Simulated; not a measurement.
# ZnPt3 (Pm-3m): equation of state

Aim: energy against volume of ZnPt3 in PBE, for its equilibrium volume and stiffness.

Program: an electronic-structure code. These are calculated values, not measurements. Logs are shortened: lines on timing, memory, paths and dates and some standing lists are left out, and cuts for length are marked.

## (1) Starting point

Symmetry: Pm-3m, No. 221, cubic system. The conventional cell has a = 3.893 Å, b = 3.893 Å, c = 3.893 Å, α = 90.00°, β = 90.00°, γ = 90.00°. Pt (site symmetry 4/mmm) has 8 Pt at 2.75 Å and 4 Zn at 2.75 Å as nearest neighbours. Zn (site symmetry m-3m) is surrounded by 12 Pt at 2.75 Å.

## (2) Single point, PBE, 13.87 Å³/atom (volume scaled by 0.94)

The input, input.yaml:

```yaml
crystal:
  lattice:
    - [3.8135287212, 0.0, 0.0]
    - [0.0, 3.8135287212, 0.0]
    - [0.0, 0.0, 3.8135287212]
  atoms:
    - { symbol: Pt, position: [0.5, 0.5, 0.0] }
    - { symbol: Pt, position: [0.5, 0.0, 0.5] }
    - { symbol: Pt, position: [0.0, 0.5, 0.5] }
    - { symbol: Zn, position: [0.0, 0.0, 0.0] }
hamiltonian:
  xc: pbe
  pseudopotentials: { kind: paw }
kpoints:
  mp_grid: { grid: [7, 7, 7] }
scf:
  occupations: { method: fermi_dirac, width: 0.05 }
output:
  forces: true
  stress: true
  eigenvalues: true
  write_density: true
  write_potential: true
  elf: true
  volumetric_format: npy
```

Potentials or basis: built-in PAW.

Run with:

```sh
dft run input.yaml --threads 2 --pin off --max-ram 5120MiB --backend cpu --events-out ev --progress --plain --runs-dir out
```

The program printed:

```text
Warning: RAYON_NUM_THREADS=2 ignored (pool sized by the plan → 2); use --threads N
Engine: dft, aarch64-unknown-linux-gnu
Pseudopotentials: kind: paw
Pseudopotential: Pt, paw, valence charge 18, recommended cutoff 420 eV (normal), Pt.paw
Pseudopotential: Zn, paw, valence charge 12, recommended cutoff 420 eV (normal), Zn.paw
Functional definition: PBE
  parameter kappa = 0.804
  parameter beta = 0.06672455060314922
  exchange = pbe_x(kappa = kappa, mu = beta*pi^2/3)
  correlation = pbe_c(beta = beta)
Crystal: 4 atoms, lattice volume = 55.460 Å³
Basis set: ecut = 420 eV, 1045 PW (Γ), exchange–correlation on 54×54×54 points (8 copies of the dense FFT grid, shifted against one another)
Bands: 40, of which v1, the nominal top of the filled ones, is band 33 counted from 1 (32 counted from 0)
Symmetry: 48 space group operations
Space group: Pm-3m (ITA 221), of the structure as read, at distance tolerance 3.8e-5 Å
k-points: 20 of 343
Non-local potential: Pt, projectors of the file, l = 0: 3, l = 1: 2, l = 2: 2, l = 3: 1
Non-local potential: Zn, projectors of the file, l = 0: 2, l = 1: 2, l = 2: 3, l = 3: 1
PAW form: soft (Blöchl's): semilocal exchange-correlation on the pseudo side does not see the compensation charge
PAW one-centre angular grid: Pt, 590 points (default); XC on 64 Gauss nodes
PAW one-centre angular grid: Zn, 590 points (default); XC on 64 Gauss nodes
Initial density: superposition of atomic densities (neutral atoms: chi_scale 0, normalization atom), corrected by the library's trained network
Initial wavefunctions: pseudopotential atomic-orbital guess
Functional: x = pbe(κ = 0.804, μ = 0.2195149727645171), c = pbe(β = 0.06672455060314922)
SCF iter   1: F=—  HF=-40888.991817 eV  |F-HF|=—  |Δ(HF+E_count)|=         —  Δρ=4.63e-3  dr2=8.94e-3  ethr=1.77e-3  ⟨swp⟩=6.2  Hψ=2971  notcnv=0  defer=2
preconditioner: auto → Kerker (q_TF=auto, 2.809 Å⁻¹)  [metal: Δε(μ)=0.023 eV  Ē_g=10.306 eV  σ=0.050 eV  W_gap=0.12  n_scr=18 (ndim 8)  ℏωp=32.3 eV  f_vac=0.000  D(μ)=3.78/eV (n_scr^D=32)]
SCF iter   2: F=—  HF=-40888.992795 eV  |F-HF|=—  |Δ(HF+E_count)|=   9.78e-4  Δρ=2.48e-3  dr2=2.67e-3  ethr=1.35e-5  ⟨swp⟩=1.9  Hψ=1213  notcnv=0  defer=8
SCF iter   3: F=—  HF=-40888.992705 eV  |F-HF|=—  |Δ(HF+E_count)|=   8.95e-5  Δρ=4.84e-4  dr2=1.06e-4  ethr=4.04e-6  ⟨swp⟩=2.0  Hψ=1140  notcnv=0  defer=8
SCF iter   4: F=—  HF=-40888.992690 eV  |F-HF|=—  |Δ(HF+E_count)|=   1.51e-5  Δρ=2.90e-4  dr2=2.52e-5  ethr=1.61e-7  ⟨swp⟩=2.0  Hψ=1155  notcnv=0  defer=8
SCF iter   5: F=—  HF=-40888.992687 eV  |F-HF|=—  |Δ(HF+E_count)|=   2.81e-6  Δρ=1.28e-4  dr2=5.88e-6  ethr=3.81e-8  ⟨swp⟩=2.0  Hψ=960  notcnv=0  defer=8
SCF iter   6: F=—  HF=-40888.992686 eV  |F-HF|=—  |Δ(HF+E_count)|=   1.71e-6  Δρ=2.97e-5  dr2=3.95e-7  ethr=8.90e-9  ⟨swp⟩=2.0  Hψ=957  notcnv=0  defer=8
SCF iter   7: F=-40888.992686 eV  HF=-40888.992686 eV  |F-HF|=5.95e-9  |Δ(HF+E_count)|=   1.25e-7  Δρ=3.57e-6  dr2=8.73e-9  ethr=1.52e-10  ⟨swp⟩=10.7  Hψ=5148  notcnv=0
SCF 1 converged in 7 iterations: F = -40888.992686 eV  dr2 = 8.73e-9
SCF converged after 7 iterations
Free energy (F): -40888.992686 eV
Harris-Foulkes:  -40888.992686 eV  (|F-HF|=5.95e-9)
Internal energy: -40888.961143 eV  (E = F + TS)
E sigma→0 (E₀):  -40888.976914 eV
Entropy (-TS):   -0.031543 eV (-7.886 meV/atom)
Fermi energy:    22.281607 eV
--- Per-component energies (eV) ---
  E_band       = -260.330859
  E_kinetic    = 2055.568553
  E_local      = -5696.977140  (includes V_loc(G=0)·N_el)
  E_nonlocal   = 1212.144422
  E_hartree    = 2199.847567
  E_xc         = -928.103984
  E_vxc        = -968.074056  (∫ρ·V_xc dr)
  E_paw        = -30190.036493  (= ΣΔE_a)
  E_vpaw       = -1262.686365  (= ΣTr[D̂ρ^β])
  E_aug_tail   = 0.000183  (compensation charges beyond the density's cutoff)
  E_ewald      = -9541.404252
  E_smearing   = -0.031543  (= −TS)
  E_closure    = 0.000000  (closes the sum)
  Σ components = -40888.992686   (vs F -40888.992686, Δ=0.00e0)
--- Forces (eV/Å), atoms counted from 1 ---
  atom   1  Pt     0.00000000     0.00000000     0.00000000
  atom   2  Pt     0.00000000    -0.00000000    -0.00000000
  atom   3  Pt     0.00000000     0.00000000     0.00000000
  atom   4  Zn    -0.00000000     0.00000000    -0.00000000
  max |Σ_I F_I| component: 7.22e-29 eV/Å
--- Stress (GPa, compression-positive) ---
       24.030923       0.000000       0.000000
       -0.000000      24.030923       0.000000
        0.000000       0.000000      24.030923
  P = ⅓ Tr σ = 24.0309 GPa (240.309 kbar)
--- Band table (eV; the first three rows and the last of 20) ---
  k-point 0: bands = ["-76.2385", "-76.1882", "-76.1882", "-30.6987", "-30.6987", "-30.6987", "-30.3944", "-30.3944", "-30.3944", "-30.2644", "-30.2644", "-30.2644", "11.5219", "14.4823", "14.4823", "14.5163", "14.7571", "14.7571", "14.7571", "16.7133", "16.7133", "16.7133", "17.5114", "17.5114", "20.3536", "20.3536", "20.3536", "21.5541", "21.5541", "22.6539", "23.1760", "23.1760", "23.1760", "23.3731", "23.3731", "23.3731", "29.8127", "31.0918", "31.0918", "32.4985"]
  k-point 1: bands = ["-76.2363", "-76.1904", "-76.1882", "-30.6871", "-30.6871", "-30.6789", "-30.3979", "-30.3979", "-30.3954", "-30.2871", "-30.2729", "-30.2729", "11.7984", "14.5554", "14.5978", "14.7099", "14.8192", "14.8532", "14.8532", "16.6794", "16.8003", "16.8003", "17.3703", "17.6272", "19.9720", "19.9720", "20.2640", "21.2078", "21.5405", "22.0408", "22.0408", "22.3409", "22.3857", "23.1767", "24.8227", "24.8227", "29.4469", "31.0241", "31.7279", "32.6750"]
  k-point 2: bands = ["-76.2303", "-76.1963", "-76.1882", "-30.6576", "-30.6576", "-30.6226", "-30.4095", "-30.4095", "-30.3975", "-30.3498", "-30.2918", "-30.2918", "12.5875", "14.7038", "14.8581", "14.9748", "15.0996", "15.0996", "15.2276", "16.5876", "16.9049", "17.0238", "17.0238", "18.0035", "19.2447", "19.2447", "20.0657", "20.2037", "20.7701", "21.0028", "21.0028", "21.3568", "21.7992", "23.1784", "26.6543", "26.6543", "28.4024", "30.8646", "32.1263", "32.1263"]
  k-point 19: bands = ["-76.2065", "-76.2040", "-76.2040", "-30.8582", "-30.6080", "-30.6060", "-30.6060", "-30.3332", "-30.3332", "-30.2543", "-30.2543", "-30.2530", "14.3609", "14.4725", "14.4725", "14.4985", "15.4970", "15.4970", "16.3053", "16.5056", "16.5056", "18.1612", "18.1612", "18.3786", "19.2283", "19.7935", "19.7935", "20.4702", "20.4702", "20.5865", "21.2801", "21.2801", "22.2078", "22.6801", "23.1106", "23.1106", "27.3190", "27.9264", "27.9264", "28.8761"]
```

Wall time 1.8 s (2 threads of Arm Neoverse V1, shared host); peak memory 0.35 GiB.

What came out:

| Item | Value |
| --- | --- |
| Free energy | -40888.9927 eV |
| Pressure | 24.0 GPa |
| Band gap on the k mesh | none (metal or under the smearing width) |

## (3) Single point, PBE, 14.16 Å³/atom (volume scaled by 0.96)

Edit input.yaml of step 2 so:

```diff
@@ -2,5 +2,5 @@
   lattice:
-    - [3.8135287212, 0.0, 0.0]
-    - [0.0, 3.8135287212, 0.0]
-    - [0.0, 0.0, 3.8135287212]
+    - [3.8403854421, 0.0, 0.0]
+    - [0.0, 3.8403854421, 0.0]
+    - [0.0, 0.0, 3.8403854421]
   atoms:
@@ -21,5 +21 @@
   eigenvalues: true
-  write_density: true
-  write_potential: true
-  elf: true
-  volumetric_format: npy
```

Potentials or basis: built-in PAW.

Run with:

```sh
dft run input.yaml --threads 2 --pin off --max-ram 5120MiB --backend cpu --events-out ev --progress --plain --runs-dir out
```

Wall time 1.4 s (2 threads of Arm Neoverse V1, shared host); peak memory 0.34 GiB.

Results (log left out):

```
Free energy            : -40889.1447 eV
Pressure               : 17.4 GPa
Band gap on the k mesh : none (metal or under the smearing width)
```

## (4) Single point, PBE, 14.46 Å³/atom (volume scaled by 0.98)

Edit input.yaml of step 3 so:

```diff
@@ -2,5 +2,5 @@
   lattice:
-    - [3.8403854421, 0.0, 0.0]
-    - [0.0, 3.8403854421, 0.0]
-    - [0.0, 0.0, 3.8403854421]
+    - [3.866871696, 0.0, 0.0]
+    - [0.0, 3.866871696, 0.0]
+    - [0.0, 0.0, 3.866871696]
   atoms:
@@ -21 +21,5 @@
   eigenvalues: true
+  write_density: true
+  write_potential: true
+  elf: true
+  volumetric_format: npy
```

Run with:

```sh
dft run input.yaml --threads 2 --pin off --max-ram 5120MiB --backend cpu --events-out ev --progress --plain --runs-dir out
```

Run time: 1.9 s. Hardware: 2 threads of Arm Neoverse V1, shared host; peak memory 0.35 GiB.

It converged, with:

* Free energy: -40889.2510 eV
* Pressure: 11.6 GPa
* Band gap on the k mesh: none (metal or under the smearing width)

## (5) Single point, PBE, 14.75 Å³/atom

Edit input.yaml of step 4 so:

```diff
@@ -2,5 +2,5 @@
   lattice:
-    - [3.866871696, 0.0, 0.0]
-    - [0.0, 3.866871696, 0.0]
-    - [0.0, 0.0, 3.866871696]
+    - [3.893, 0.0, 0.0]
+    - [0.0, 3.893, 0.0]
+    - [0.0, 0.0, 3.893]
   atoms:
@@ -21,5 +21 @@
   eigenvalues: true
-  write_density: true
-  write_potential: true
-  elf: true
-  volumetric_format: npy
```

Run with:

```sh
dft run input.yaml --threads 2 --pin off --max-ram 5120MiB --backend cpu --events-out ev --progress --plain --runs-dir out
```

Wall time 1.4 s (2 threads of Arm Neoverse V1, shared host); peak memory 0.34 GiB.

The run converged. Its results:

| Item | Value |
| --- | --- |
| Free energy | -40889.3167 eV |
| Pressure | 6.4 GPa |
| Band gap on the k mesh | none (metal or under the smearing width) |

## (6) Single point, PBE, 15.05 Å³/atom (volume scaled by 1.02)

Edit input.yaml of step 5 so:

```diff
@@ -2,5 +2,5 @@
   lattice:
-    - [3.893, 0.0, 0.0]
-    - [0.0, 3.893, 0.0]
-    - [0.0, 0.0, 3.893]
+    - [3.9187822083, 0.0, 0.0]
+    - [0.0, 3.9187822083, 0.0]
+    - [0.0, 0.0, 3.9187822083]
   atoms:
```

Potentials or basis: built-in PAW.

Run with:

```sh
dft run input.yaml --threads 2 --pin off --max-ram 5120MiB --backend cpu --events-out ev --progress --plain --runs-dir out
```

It took 1.5 s on 2 threads of Arm Neoverse V1, shared host; peak memory 0.35 GiB.

The run converged. Its results:

```
Free energy            : -40889.3465 eV
Pressure               : 1.8 GPa
Band gap on the k mesh : none (metal or under the smearing width)
```

## (7) Single point, PBE, 15.34 Å³/atom (volume scaled by 1.04)

Edit input.yaml of step 6 so:

```diff
@@ -2,5 +2,5 @@
   lattice:
-    - [3.9187822083, 0.0, 0.0]
-    - [0.0, 3.9187822083, 0.0]
-    - [0.0, 0.0, 3.9187822083]
+    - [3.9442295591, 0.0, 0.0]
+    - [0.0, 3.9442295591, 0.0]
+    - [0.0, 0.0, 3.9442295591]
   atoms:
```

Run with:

```sh
dft run input.yaml --threads 2 --pin off --max-ram 5120MiB --backend cpu --events-out ev --progress --plain --runs-dir out
```

Run time: 1.5 s. Hardware: 2 threads of Arm Neoverse V1, shared host; peak memory 0.35 GiB.

It converged, with:

```
Free energy            : -40889.3446 eV
Pressure               : -2.2 GPa
Band gap on the k mesh : none (metal or under the smearing width)
```

## (8) Single point, PBE, 15.64 Å³/atom (volume scaled by 1.06)

Edit input.yaml of step 7 so:

```diff
@@ -2,5 +2,5 @@
   lattice:
-    - [3.9442295591, 0.0, 0.0]
-    - [0.0, 3.9442295591, 0.0]
-    - [0.0, 0.0, 3.9442295591]
+    - [3.9693527177, 0.0, 0.0]
+    - [0.0, 3.9693527177, 0.0]
+    - [0.0, 0.0, 3.9693527177]
   atoms:
@@ -21 +21,5 @@
   eigenvalues: true
+  write_density: true
+  write_potential: true
+  elf: true
+  volumetric_format: npy
```

Run with:

```sh
dft run input.yaml --threads 2 --pin off --max-ram 5120MiB --backend cpu --events-out ev --progress --plain --runs-dir out
```

Wall time 2 s (2 threads of Arm Neoverse V1, shared host); peak memory 0.35 GiB.

It converged, with:

```yaml
Free_energy: -40889.3148 eV
Pressure: -5.8 GPa
Band_gap_on_the_k_mesh: none (metal or under the smearing width)
```

## (9) Equation of state, PBE

Potentials or basis: built-in PAW.

This step only gathers the single runs of the series.

Results:

| Item | Value |
| --- | --- |
| Equilibrium volume | 15.17 Å³/atom |
| Bulk modulus | 210 GPa |
| Pressure derivative of the bulk modulus | 5.3 |

Energy against volume, from the lowest point:
| volume (Å³/atom) | energy (meV/atom) |
| --- | --- |
| 13.865 | 88.45 |
| 14.160 | 50.44 |
| 14.455 | 23.88 |
| 14.750 | 7.45 |
| 15.045 | 0.00 |
| 15.340 | 0.48 |
| 15.635 | 7.93 |
